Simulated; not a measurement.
**ZrB2: the effect of functional**

ZrB2:

```
Zr B
1.0
     3.14872    0.00000    0.00000
    -1.57436    2.72688    0.00000
     0.00000    0.00000    3.50929
Zr B
1 2
Direct
  0.00000 0.00000 0.00000
  0.66667 0.33333 0.50000
  0.33333 0.66667 0.50000
```

The cell isn't the ideal one: volume scaled by 0.98.

Alike in all runs:

| Property | Result |
| --- | --- |
| Program | unnamed code |
| Task | single point |
| Potentials or basis | all-electron LAPW, scalar-relativistic |
| Basis error allowed | 0.002 eV/atom |
| k mesh | 10 × 10 × 8 |
| Occupations | fermi-dirac, width 0.05 eV |
| Spin | no spin polarisation |

| functional | cutoff | pressure (GPa) |
| --- | --- | --- |
| LDA | 262 eV (chosen from the basis error) | ? |
| PBEsol | 259 eV (chosen from the basis error) | 0.9 |
| r2SCAN | 258 eV (chosen from the basis error) | 6.0 |

Q: What does the run with functional LDA give?

A: Pressure -4.0 GPa.

Timing: 3 timed runs behind this (inputs of 3 atoms) needed 5.1 to 6.8 s of wall time each, on 2 threads of Arm Neoverse V1 or Arm Neoverse V2. The hosts were shared, and the program was a development build.
